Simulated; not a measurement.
KO₃I (R3m) from a database structure, relaxed with r2SCAN. The symmetry is R3m (No. 160, trigonal); conventional cell a = 6.239 Å, c = 7.948 Å, 17.86 Å³ an atom. K has 9 O at 2.94–3.17 Å; I has 3 O at 1.82 Å; O has 1 I at 1.82 Å and 3 K at 2.94–3.17 Å.

The axes x, y and z are those of this cell:
```
K I O
1.0
     3.11968    1.80115    2.64933
    -3.11968    1.80115    2.64933
     0.00000   -3.60230    2.64933
K I O
1 1 3
Cartesian
  0.0000 0.0000 3.9908
  0.0000 0.0000 0.0501
  1.7308 0.9993 1.8408
  0.0000 -1.9986 1.8408
  -1.7308 0.9993 1.8408
```

Unstrained: The PBE gap is direct at T: 2.598 eV. The r2SCAN gap is direct at T: 2.929 eV. HSE06 gives a direct gap of 3.639 eV at T. Meshes: PBE 6×6×6, r2SCAN 6×6×6, HSE06 4×4×4. Strains are changes of length per length. After each strain the atoms were relaxed again with r2SCAN in this cell and within any symmetry left, so distortions that break it or need a larger cell weren't tested; points keep the names that they have in the unstrained zone. Calculated for a static, non-magnetic cell.

**Question.** Estimate what uniaxial -1.35 % along x, other directions held does to the gap.

**Answer.** PBE: the gap goes from 2.598 to 2.498 eV (-0.101 eV). r2SCAN: the gap goes from 2.929 to 2.823 eV (-0.106 eV). HSE06: the gap goes from 3.639 to 3.524 eV (-0.115 eV). The r2SCAN energy rises by 0.6 meV an atom.

**Question.** For epitaxial -2.59 % in the xy plane, how far does the free direction move, and what happens to the gap?

**Answer.** The normal strain at zero normal stress is +3.59 %, 1.39 of the in-plane strain with the sign turned. PBE: the gap goes from 2.598 to 2.314 eV (-0.284 eV). r2SCAN: the gap goes from 2.929 to 2.630 eV (-0.299 eV). HSE06: the gap goes from 3.639 to 3.329 eV (-0.310 eV).

**Question.** Apply isotropic +3.83 % on every length. How far does the gap move, against the unstrained cell?

**Answer.** PBE: the gap goes from 2.598 to 3.117 eV (+0.519 eV). r2SCAN: the gap goes from 2.929 to 3.472 eV (+0.543 eV). HSE06: the gap goes from 3.639 to 4.248 eV (+0.609 eV). The r2SCAN energy rises by 16.2 meV an atom.

Spin-orbit coupling is left out, which matters wherever the heavy atoms make up the band edges.

The meshes of the hybrids are coarse, so their gaps aren't converged to the digits shown.

Wall time of the runs with 5 atoms in the input: PBE single point (4 runs), 2.8 to 5.4 s each; r2SCAN single point (4 runs), 7 to 14 s each; HSE06 single point (4 runs), 52 to 71 s each. They ran on 4 threads of Arm Neoverse V1. Launch command: `dft run input.yaml --threads 4 --pin off --max-ram 4608MiB --backend cpu --events-out ev --progress --plain --runs-dir out`. This isn't a like-for-like benchmark. The hosts were shared, and the program was a development build.
